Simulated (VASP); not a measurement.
# CsI (Fm-3m) in VASP: equation of state, part 2 of 2

VASP 6.6.1.

### Step 3. Equation of state, PBE, 57.17 Å³/atom (volume scaled by 0.96)

INCAR reads:

```
SYSTEM = CsI
PREC = Accurate ; ENCUT = 520
EDIFF = 1E-7 ; ISMEAR = -1
SIGMA = 0.05 ; LREAL = .FALSE.
LASPH = .TRUE. ; NELM = 100
ALGO = Normal ; ISIF = 2
LWAVE = .FALSE. ; LCHARG = .FALSE.
GGA = PE ; NBANDS = 15
```

KPOINTS reads:

```
Automatic mesh
0
G
  6 6 6
  0 0 0
```

POSCAR reads:

```
CsI
1.0
    0.0000000000      3.8523034140      3.8523034140
    3.8523034140      0.0000000000      3.8523034140
    3.8523034140      3.8523034140      0.0000000000
Cs I
1 1
Direct
    0.0000000000      0.0000000000      0.0000000000
    0.5000000000      0.5000000000      0.5000000000
```

Potentials or basis: VASP PAW PBE potentials, release 64 (Cs_sv, I).

Launch:

```console
$ cat potpaw_PBE.64/Cs_sv/POTCAR potpaw_PBE.64/I/POTCAR > POTCAR
$ mpirun -np 1 vasp_std > vasp.out
```

OUTCAR:

```text
SYSTEM = CsI
   PREC = Accurate
   ENCUT = 520
   EDIFF = 1E-7
   ISMEAR = -1
   LREAL = .FALSE.
   LASPH = .TRUE.
   NELM = 100
   ISIF = 2
   GGA = PE

 ion  position               nearest neighbor table
   1  0.000  0.000  0.000-
   2  0.500  0.500  0.500-

  LATTYP: Found a face centered cubic cell.
 ALAT       =     7.7046068280

  Lattice vectors:

 A1 = (   0.0000000000,   3.8523034140,   3.8523034140)
 A2 = (   3.8523034140,   0.0000000000,   3.8523034140)
 A3 = (   3.8523034140,   3.8523034140,   0.0000000000)

Analysis of symmetry for initial positions (statically):
=====================================================================
 Subroutine PRICEL returns:
 Original cell was already a primitive cell.

 Routine SETGRP: Setting up the symmetry group for a
 face centered cubic supercell.

 Subroutine GETGRP returns: Found 48 space group operations
 (whereof 48 operations were pure point group operations)
 out of a pool of 48 trial point group operations.

The static configuration has the point symmetry O_h .

Analysis of symmetry for dynamics (positions and initial velocities):
=====================================================================
 Subroutine PRICEL returns:
 Original cell was already a primitive cell.

 Routine SETGRP: Setting up the symmetry group for a
 face centered cubic supercell.

 Subroutine GETGRP returns: Found 48 space group operations
 (whereof 48 operations were pure point group operations)
 out of a pool of 48 trial point group operations.

The dynamic configuration has the point symmetry O_h .

 Subroutine INISYM returns: Found 48 space group operations
 (whereof 48 operations are pure point group operations),
 and found     1 'primitive' translations

----------------------------------------------------------------------------------------

                                     Primitive cell

  volume of cell :     114.3382

  direct lattice vectors                    reciprocal lattice vectors
     0.000000000  3.852303414  3.852303414    -0.129792476  0.129792476  0.129792476
     3.852303414  0.000000000  3.852303414     0.129792476 -0.129792476  0.129792476
     3.852303414  3.852303414  0.000000000     0.129792476  0.129792476 -0.129792476

  length of vectors
     5.447979734  5.447979734  5.447979734     0.224807164  0.224807164  0.224807164

  position of ions in fractional coordinates (direct lattice)
     0.000000000  0.000000000  0.000000000
     0.500000000  0.500000000  0.500000000

  ion indices of the primitive-cell ions
   primitive index   ion index
                 1           1
                 2           2

----------------------------------------------------------------------------------------

 KPOINTS: Automatic mesh

Automatic generation of k-mesh.
 Grid dimensions read from file:
 generate k-points for:    6    6    6

 Generating k-lattice:

  Cartesian coordinates                     Fractional coordinates (reciprocal lattice)
    -0.021632079  0.021632079  0.021632079     0.166666667  0.000000000  0.000000000
     0.021632079 -0.021632079  0.021632079     0.000000000  0.166666667  0.000000000
     0.021632079  0.021632079 -0.021632079     0.000000000  0.000000000  0.166666667

  Length of vectors
     0.037467861  0.037467861  0.037467861

  Shift w.r.t. Gamma in fractional coordinates (k-lattice)
     0.000000000  0.000000000  0.000000000

 Subroutine IBZKPT returns following result:
 ===========================================

 Found     16 irreducible k-points:

 Following reciprocal coordinates:
            Coordinates               Weight
  0.000000  0.000000  0.000000      1.000000
  0.166667  0.000000  0.000000      8.000000
  0.333333  0.000000  0.000000      8.000000
  0.500000  0.000000  0.000000      4.000000
  0.166667  0.166667  0.000000      6.000000
  0.333333  0.166667  0.000000     24.000000
[... 8 lines left out ...]
 -0.333333  0.333333  0.166667     24.000000
 -0.333333  0.500000  0.166667     12.000000
   k-points           NKPTS =     16   k-points in BZ     NKDIM =     16   number of bands    NBANDS=     15
   number of dos      NEDOS =    301   number of ions     NIONS =      2
   total plane-waves  NPLWV =  74088
   dimension x,y,z NGX =    42 NGY =   42 NGZ =   42
   dimension x,y,z NGXF=    84 NGYF=   84 NGZF=   84
   ions per type =               1   1
   NGX,Y,Z   is equivalent  to a cutoff of  12.82, 12.82, 12.82 a.u.
   NGXF,Y,Z  is equivalent  to a cutoff of  25.63, 25.63, 25.63 a.u.
 SYSTEM =  CsI
   PREC   = accura    normal or accurate (medium, high low for compatibility)
   ISTART =      0    job   : 0-new  1-cont  2-samecut
   ICHARG =      2    charge: 1-file 2-atom 10-const
   ISPIN  =      1    spin polarized calculation?
   LNONCOLLINEAR =      F non collinear calculations
   LSORBIT =      F    spin-orbit coupling
   LASPH  =      T    aspherical Exc in radial PAW
   ENCUT  =  520.0 eV  38.22 Ry    6.18 a.u.  10.13 10.13 10.13*2*pi/ulx,y,z
   NELM   =    100;   NELMIN=  2; NELMDL= -5     # of ELM steps
   EDIFF  = 0.1E-06   stopping-criterion for ELM
   LREAL  =      F    real-space projection
   EDIFFG = 0.1E-05   stopping-criterion for IOM
   NSW    =      0    number of steps for IOM
   IBRION =     -1    ionic relax: 0-MD 1-quasi-New 2-CG
   NFREE  =      0    steps in history (QN), initial steepest desc. (CG)
   ISIF   =      2    stress and relaxation
   ISYM   =      2    0-nonsym 1-usesym 2-fastsym
   POTIM  = 0.5000    time-step for ionic-motion
   TEBEG  =    0.0;   TEEND  =   0.0 temperature during run
   PSTRESS=    0.0 pullay stress
   NELECT =      16.0000    total number of electrons
   NUPDOWN=      -1.0000    fix difference up-down
   EMIN   =  10.00;   EMAX   =-10.00  energy-range for DOS
   EFERMI =   0.00;   METHOD = LEGACY
   ISMEAR =    -1;   SIGMA  =   0.05  broadening in eV -4-tet -1-fermi 0-gaus
   EFERMI_NEDOS =   21; number of points for ismear=-14 and -15
   IALGO  =     38    algorithm
   IMIX   =      4    mixing-type and parameters
     AMIX     =   0.40;   BMIX     =  1.00
     AMIX_MAG =   1.60;   BMIX_MAG =  1.00
  volume/ion in A,a.u.               =      57.17       385.80
  Fermi-wavevector in a.u.,A,eV,Ry     =   0.849932  1.606139  9.828644  0.722385
  Thomas-Fermi vector in A             =   1.965830
   LORBIT       =      0    0 simple, 1 ext, 2 COOP (PROOUT), +10 PAW based schemes
   GGA     = PE    functional components
   LHFCALC =     F    Hartree Fock is set to
   AEXX    =    0.0000 exact exchange contribution
   IVDW    =     0    specifies the selected vdW correction
   LEPSILON=     F    determine dielectric tensor
   LRPA    =     F    only Hartree local field effects (RPA)
 non-spin polarized calculation
  energy-cutoff  :      520.00
  volume of cell :      114.34
 maximum number of plane-waves:      3119
 NGX is ok and might be reduce to    42
   NGX = 21   NGY = 21   NGZ = 21

 number of electron      15.9999999 magnetization

 Free energy of the ion-electron system (eV)
  ---------------------------------------------------
  ext. energy  EPLUGINS =         0.00000000
  ---------------------------------------------------
  free energy    TOTEN  =        -5.49523537 eV

  energy without entropy =       -5.49523537  energy(sigma->0) =       -5.49523537

 E-fermi :   0.6017     XC(G=0):  -6.8824

 val. band max:       -0.5701998180   @ k =   0.0000   0.0000   0.0000
 cond. band min:       3.4108298897   @ k =   0.0000   0.0000   0.0000
 fundamental gap:      3.9810297077
 Fermi energy:         0.6016995746

 k-point     1 :       0.0000    0.0000    0.0000
  band No.  band energies     occupation
      1     -20.4533      2.00000
      2     -10.7933      2.00000
      3      -7.2559      2.00000
      4      -7.2559      2.00000
      5      -7.2559      2.00000
      6      -0.5702      2.00000
      7      -0.5702      2.00000
      8      -0.5702      2.00000
      9       3.4108      0.00000
     10       5.0928      0.00000
     11       5.0928      0.00000
     12       5.0928      0.00000
     13       5.6666      0.00000
     14       5.6666      0.00000
[... 257 lines left out ...]
      2     -10.7791      2.00000
      3      -7.4148      2.00000
      4      -7.3589      2.00000
      5      -7.2573      2.00000
      6      -0.9417      2.00000
      7      -0.8335      2.00000
      8      -0.7377      2.00000
      9       4.4714      0.00000
     10       5.9671      0.00000
     11       5.9875      0.00000
     12       6.5763      0.00000
     13       7.3235      0.00000
     14       7.8910      0.00000
     15       8.7453      0.00000

------------------------ aborting loop because EDIFF is reached ----------------------------------------

  FORCE on cell =-STRESS in cart. coord.  units (eV):
  Direction    XX          YY          ZZ          XY          YZ          ZX
  --------------------------------------------------------------------------------------
  -------------------------------------------------------------------------------------
  Total        0.4151195      0.4151195      0.4151195      0.0000000      0.0000000     -0.0000000
  in kB        5.8169085      5.8169085      5.8169085      0.0000000      0.0000000     -0.0000000
  external PRESSURE =       5.8169085 kB  Pullay stress =       0.0000000 kB

 VOLUME and BASIS-vectors are now :
 -----------------------------------------------------------------------------
  energy-cutoff  :      520.00
  volume of cell :      114.34
      direct lattice vectors                 reciprocal lattice vectors
     0.000000000  3.852303414  3.852303414    -0.129792476  0.129792476  0.129792476
     3.852303414  0.000000000  3.852303414     0.129792476 -0.129792476  0.129792476
     3.852303414  3.852303414  0.000000000     0.129792476  0.129792476 -0.129792476

 POSITION                                       TOTAL-FORCE (eV/Angst)
 -----------------------------------------------------------------------------------
      0.00000      0.00000      0.00000        -0.000000     -0.000000     -0.000000
      3.85230      3.85230      3.85230         0.000000      0.000000      0.000000
 -----------------------------------------------------------------------------------
    total drift:                               -0.000000     -0.000000     -0.000000

  FREE ENERGIE OF THE ION-ELECTRON SYSTEM (eV)
  ---------------------------------------------------
  free  energy   TOTEN  =        -5.4952353667 eV

  energy  without entropy=       -5.4952353667  energy(sigma->0) =       -5.49523537
```

OSZICAR:

```text
N       E                     dE             d eps       ncg     rms          rms(c)
DAV:   1     0.902277647256E+02    0.90228E+02   -0.59349E+03   480   0.867E+02
DAV:   2     0.345971074630E+01   -0.86768E+02   -0.77583E+02   698   0.132E+02
DAV:   3    -0.547919679374E+01   -0.89389E+01   -0.88878E+01   620   0.481E+01
DAV:   4    -0.562460726348E+01   -0.14541E+00   -0.14538E+00   601   0.753E+00
DAV:   5    -0.562638029433E+01   -0.17730E-02   -0.17730E-02   629   0.850E-01    0.161E+00
DAV:   6    -0.549303581216E+01    0.13334E+00   -0.14642E-01   599   0.158E+00    0.119E+00
DAV:   7    -0.548208051820E+01    0.10955E-01   -0.12411E-01   620   0.145E+00    0.678E-01
DAV:   8    -0.549422965353E+01   -0.12149E-01   -0.13920E-02   494   0.616E-01    0.847E-02
DAV:   9    -0.549496316479E+01   -0.73351E-03   -0.12788E-03   599   0.176E-01    0.658E-02
DAV:  10    -0.549522593467E+01   -0.26277E-03   -0.31200E-04   494   0.947E-02    0.413E-02
DAV:  11    -0.549522880082E+01   -0.28661E-05   -0.57249E-05   564   0.351E-02    0.490E-03
DAV:  12    -0.549523526994E+01   -0.64691E-05   -0.10412E-05   508   0.196E-02    0.829E-03
DAV:  13    -0.549523536675E+01   -0.96811E-07   -0.74740E-07   613   0.397E-03
   1 F= -.54952354E+01 E0= -.54952354E+01  d E =-.172454E-10
```

Wall time 35 s (1 thread of Intel Xeon Platinum 8488C (Sapphire Rapids), shared host); peak memory 0.25 GiB.

Results:

- Free energy: -5.4952 eV
- Pressure: 0.6 GPa
- Band gap on the k mesh: 3.98 eV, direct

Caveat: spin-orbit coupling is left out, which moves the levels of the heavy elements.

### Step 4. Equation of state, PBE, 58.36 Å³/atom (volume scaled by 0.98)

INCAR reads:

```
  ALGO = Normal
  EDIFF = 1E-7
  ENCUT = 520
  GGA = PE
  ISIF = 2
  ISMEAR = -1
  LASPH = T
  LCHARG = F
  LREAL = F
  LWAVE = F
  NBANDS = 15
  NELM = 100
  PREC = Accurate
  SIGMA = 0.05
```

KPOINTS reads:

```
k-points
0
Gamma
  6 6 6
```

POSCAR reads:

```
CsI
1.0
    0.0000000000      3.8788718633      3.8788718633
    3.8788718633      0.0000000000      3.8788718633
    3.8788718633      3.8788718633      0.0000000000
Cs I
1 1
Direct
    0.0000000000      0.0000000000      0.0000000000
    0.5000000000      0.5000000000      0.5000000000
```

Launch:

```console
$ cat potpaw_PBE.64/Cs_sv/POTCAR potpaw_PBE.64/I/POTCAR > POTCAR
$ mpirun -np 1 vasp_std > vasp.out
```

It took 47 s on 1 thread of Intel Xeon Platinum 8488C (Sapphire Rapids), shared host; peak memory 0.25 GiB.

Results (log left out):

| Item | Value |
| --- | --- |
| Free energy | -5.5023 eV |
| Pressure | 0.4 GPa |
| Band gap on the k mesh | 3.94 eV, direct |

Caveat: spin-orbit coupling is left out, which moves the levels of the heavy elements.

### Step 5. Equation of state, PBE, 60.74 Å³/atom (volume scaled by 1.02)

INCAR reads:

```
PREC     = Accurate       # precision mode
ENCUT    = 520            # plane-wave cutoff, eV
EDIFF    = 1E-7           # SCF threshold, eV
ISMEAR   = -1             # smearing method
SIGMA    = 0.05           # smearing width, eV
LREAL    = False          # projectors in reciprocal space
LASPH    = True           # aspherical terms in the spheres
NELM     = 80             # most SCF steps
ALGO     = Normal         # electronic algorithm
ISIF     = 2              # what is computed and relaxed
LWAVE    = False          # write WAVECAR
LCHARG   = False          # write CHGCAR
GGA      = PE             # functional
NBANDS   = 15             # bands
```

KPOINTS reads:

```
Automatic mesh
0
Gamma
  6 6 6
```

POSCAR reads:

```
CsI
1.0
    0.0000000000      3.9309434709      3.9309434709
    3.9309434709      0.0000000000      3.9309434709
    3.9309434709      3.9309434709      0.0000000000
Cs I
1 1
Direct
    0.0000000000      0.0000000000      0.0000000000
    0.5000000000      0.5000000000      0.5000000000
```

Launch:

```console
$ cat potpaw_PBE.64/Cs_sv/POTCAR potpaw_PBE.64/I/POTCAR > POTCAR
$ mpirun -np 1 vasp_std > vasp.out
```

Wall time 38 s (1 thread of Intel Xeon Platinum 8488C (Sapphire Rapids), shared host); peak memory 0.26 GiB.

It converged, with:

| Property | Result |
| --- | --- |
| Free energy | -5.5076 eV |
| Pressure | 0.0 GPa |
| Band gap on the k mesh | 3.85 eV, direct |

Caveat: spin-orbit coupling is left out, which moves the levels of the heavy elements.

### Step 6. Equation of state, PBE, 61.93 Å³/atom (volume scaled by 1.04)

INCAR reads:

```
PREC = Accurate ; ENCUT = 520
EDIFF = 1E-7 ; ISMEAR = -1
SIGMA = 0.05 ; LREAL = False
LASPH = True ; NELM = 80
ALGO = Normal ; ISIF = 2
LWAVE = False ; LCHARG = False
GGA = PE ; NBANDS = 15
```

KPOINTS reads:

```
regular mesh
0
Gamma
  6 6 6
```

POSCAR reads:

```
CsI
1.0
    0.0000000000      3.9564697931      3.9564697931
    3.9564697931      0.0000000000      3.9564697931
    3.9564697931      3.9564697931      0.0000000000
Cs I
1 1
Direct
    0.0000000000      0.0000000000      0.0000000000
    0.5000000000      0.5000000000      0.5000000000
```

Potentials or basis: VASP PAW PBE potentials, release 64 (Cs_sv, I).

Launch:

```console
$ cat potpaw_PBE.64/Cs_sv/POTCAR potpaw_PBE.64/I/POTCAR > POTCAR
$ mpirun -np 1 vasp_std > vasp.out
```

Wall time 48 s (1 thread of Intel Xeon Platinum 8488C (Sapphire Rapids), shared host); peak memory 0.27 GiB.

Results (log left out):

```yaml
Free_energy: -5.5065 eV
Pressure: -0.2 GPa
Band_gap_on_the_k_mesh: 3.82 eV, direct
```

Caveat: spin-orbit coupling is left out, which moves the levels of the heavy elements.

### Step 7. Equation of state, PBE, 63.12 Å³/atom (volume scaled by 1.06)

INCAR reads:

```
SYSTEM = CsI
PREC = Accurate
ENCUT = 520
EDIFF = 1E-7
ISMEAR = -1
SIGMA = 0.05
LREAL = .False.
LASPH = .True.
NELM = 60
ALGO = Normal
ISIF = 2
LWAVE = .False.
LCHARG = .False.
GGA = PE
NBANDS = 15
```

KPOINTS reads:

```
regular mesh
0
Gamma
  6 6 6
  0 0 0
```

POSCAR reads:

```
CsI
1.0
    0.0000000000      3.9816709171      3.9816709171
    3.9816709171      0.0000000000      3.9816709171
    3.9816709171      3.9816709171      0.0000000000
Cs I
1 1
Direct
    0.0000000000      0.0000000000      0.0000000000
    0.5000000000      0.5000000000      0.5000000000
```

Launch:

```console
$ cat potpaw_PBE.64/Cs_sv/POTCAR potpaw_PBE.64/I/POTCAR > POTCAR
$ mpirun -np 1 vasp_std > vasp.out
```

Wall time 46 s (1 thread of Intel Xeon Platinum 8488C (Sapphire Rapids), shared host); peak memory 0.26 GiB.

It converged, with:

```yaml
Free_energy: -5.5033 eV
Pressure: -0.3 GPa
Band_gap_on_the_k_mesh: 3.78 eV, direct
```

Caveat: spin-orbit coupling is left out, which moves the levels of the heavy elements.

### Step 8. Equation of state, PBE

Potentials or basis: VASP PAW PBE potentials, release 64 (Cs_sv, I).

This step only gathers the single runs of the series.

Results:

| Quantity | Value |
| --- | --- |
| Equilibrium volume | 60.77 Å³/atom |
| Bulk modulus | 8.2 GPa |
| Pressure derivative of the bulk modulus | 5.1 |

Energy against volume, from the lowest point:
```tsv
volume (Å³/atom)	energy (meV/atom)
55.978	11.45
57.169	6.19
58.360	2.66
59.551	0.66
60.742	0.00
61.933	0.55
63.124	2.16
```

The run has no spin-orbit coupling, so splittings on Cs, I are missing.
